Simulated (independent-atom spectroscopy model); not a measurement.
# Ion backscattering of K₃CO₃F

Material: K₃CO₃F, density 2.504 g/cm³ (from a cell in the Crystallography Open Database). Simulated ion backscattering from a thin film (Rutherford cross sections with L'Ecuyer screening, mean atomic weights, no energy loss or resonances); ideal resolution, and atoms about as light as the ion give no peak.

Conditions: 2 MeV ⁴He ions, scattering angle 170°.

```tsv
energy (keV)	assignment	relative intensity	kinematic factor	cross section (b/sr)
505	C	2.7	0.2526	0.0375
725	O	16.0	0.3625	0.0741
856	F	7.0	0.4278	0.0974
1330	K	100.0	0.6651	0.464
```
